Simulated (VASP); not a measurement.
# MgSe: single point with PBE

Crystal: MgSe.

```xyz
4
Lattice="4.2215 0.0000 0.0000 -2.1107 3.6559 0.0000 0.0000 0.0000 6.8167" Properties=species:S:1:pos:R:3 pbc="T T T"
Mg    2.1107    1.2186    3.3969
Mg    0.0000    2.4373    6.8052
Se    2.1107    1.2186    5.9761
Se    0.0000    2.4373    2.5678
```

The cell comes from a database or a generator and needn't be the stable form of this composition.

- Program: VASP 6.6.1
- Task: single point
- Functional: PBE
- Potentials or basis: VASP PAW PBE potentials, release 64 (Mg, Se)
- Cutoff: 520 eV
- k mesh: 7 × 7 × 4
- Occupations: fermi-dirac, width 0.01 eV
- Spin: no spin polarisation
- Dipole correction: no
- Further INCAR settings: ALGO = Normal; EDIFF = 1e-07; NBANDS = 16

```yaml
Pressure: 1.1 GPa
Largest_force: 0.010 eV/Å
Band_gap_on_the_k_mesh: 2.66 eV, direct
```

Forces on the atoms (eV/Å):
```
Mg   0.000  0.000 -0.010
Mg   0.000  0.000 -0.010
Se   0.000  0.000  0.010
Se   0.000  0.000  0.010
```

Levels at points of the mesh, in eV from the valence-band top:
```
           k point  band 5  band 6  band 7  band 8  band 9  band 10  band 11  band 12
(0.00, 0.00, 0.00)   -0.50   -0.06   -0.06    0.00    2.66     3.92     6.80     6.80
(0.00, 0.00, 0.50)   -0.29   -0.29   -0.29   -0.29    4.17     4.17     6.98     6.98
```

Wall time 33 s on 1 thread of Intel(R) Xeon(R) Platinum 8375C CPU @ 2.90GHz (Ice Lake) (shared host), peak memory 0.23 GiB.

Expect the measured gap to be larger: semilocal functionals such as PBE lack the derivative discontinuity.
